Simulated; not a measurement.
# TlI: energy along a strain

TlI, Pm-3m, a = 4.198 Å (as given, not relaxed at this level: 0.7 GPa). The structure is a COD entry; whether it is the stable form wasn't checked. The program: r2SCAN, PAW, 500 eV, Γ-centred 6×6×6 mesh on 2 atoms, Gaussian smearing 0.05 eV; no spin polarisation. Cell vectors (Å): 4.198 0.000 0.000; 0.000 4.198 0.000; 0.000 0.000 4.198. The cell is strained by x per cent times the pattern (1 -1 0 0 0 0) in the order xx yy zz yz xz xy (engineering shears), with fractional coordinates held. y is the free energy over the start, V0 = 36.991 Å³/atom. Symmetry makes y even in x.

| x (%) | y (meV/atom) |
| --- | --- |
| -4.00 | ? |
| -2.00 | 2.53 |
| 0.00 | 0.00 |
| 0.50 | 0.16 |
| 1.00 | 0.63 |
| 1.50 | 1.42 |
| 2.50 | 3.96 |
| 3.00 | 5.72 |
| 3.50 | 7.81 |

Question: Fit y = c2 x² + c4 x⁴ to the other rows, get the stiffness along the pattern, and predict the missing energy.

Answer: Least squares on the rows shown. y = 0.6298 x² + 0.0006344 x⁴. The clamped-ion stiffness p·C·p = 2 × 6.298 eV × 160.2 / 36.991 Å³ = 55 GPa (second derivative at the start, which stands under stress). At x = -4.00 the fit asked for gives 10.24 meV/atom. The run gave 10.24 meV/atom, the same to the digits shown.

Spin–orbit coupling is left out, which can shift energies with elements as heavy as these.

Timing: 9 of the runs behind this (r2SCAN single point; inputs of 2 atoms) took 4.6 to 11 s of wall time each (median 10 s), on one thread of Arm Neoverse V1 or Arm Neoverse V2. Launch command: `dft run input.yaml --threads 1 --pin off --max-ram 2560MiB --backend cpu --events-out ev --progress --plain --runs-dir out`. The hosts were shared, so the times are rough. The program was a development build.
